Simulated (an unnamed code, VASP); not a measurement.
**One calculation of MgZnO2, two programs**

```
Zn Mg O
1.0
     3.32759    0.00000    0.00000
    -1.66380    2.88178    0.00000
     0.00000    0.00000    5.24360
Zn Mg O
1 1 2
Direct
  0.66667 0.33333 0.00318
  0.33333 0.66667 0.49674
  0.66667 0.33333 0.38934
  0.33333 0.66667 0.88273
```

Change from the starting cell: volume scaled by 1.02.

Alike in both runs: task single point; functional PBE; k mesh 9 × 9 × 5; occupations fermi-dirac, width 0.05 eV; no spin polarisation.

|  | VASP | unnamed code |
| --- | --- | --- |
| version | VASP 6.6.1 | unnamed code |
| potentials or method | VASP PAW PBE potentials, release 64 (Zn, Mg, O) | unnamed-code PAW |
| plane-wave cutoff (eV) | 520 | 420 |
| valence electrons in the cell | 26 | 34 |

The unnamed code gave:

- gap on the k mesh at the Fermi level (eV): 1.68
- least direct gap on the mesh (eV): 1.68
- pressure (GPa): -2.9
- largest component of the traceless stress (GPa): 0.09
- rms of the force components (eV/Å): 0.017

Problem. What did VASP give for the same quantities?

Solution. gap on the k mesh at the Fermi level (eV): 1.66; least direct gap on the mesh (eV): 1.66; pressure (GPa): -2.8; largest component of the traceless stress (GPa): 0.10; rms of the force components (eV/Å): 0.020.

Atom by atom the forces differ by 0.024 eV/Å (rms over components). With one functional, cell and mesh, what is left measures potentials, basis and numerics. The two sets of potentials don't hold the same shells in valence.

Caveats: odd divisions of the mesh miss points on the zone boundary, where band edges often lie, so the gap on the mesh can be too wide (unnamed code); the pressure holds a Pulay correction of +0.6 GPa for the finite cutoff (unnamed code).

Cost of the runs:

- unnamed code: 1.4 s of wall time on 2 threads of an Intel Xeon 6975P-C (Granite Rapids), started by `dft run input.yaml --threads 2 --pin off --max-ram 5120MiB --backend cpu --events-out ev --progress --plain --runs-dir out`.

Each time is that of a single run on a host shared with other jobs, which can slow it. A time includes anything else that the run computed. The unnamed code was a development build.
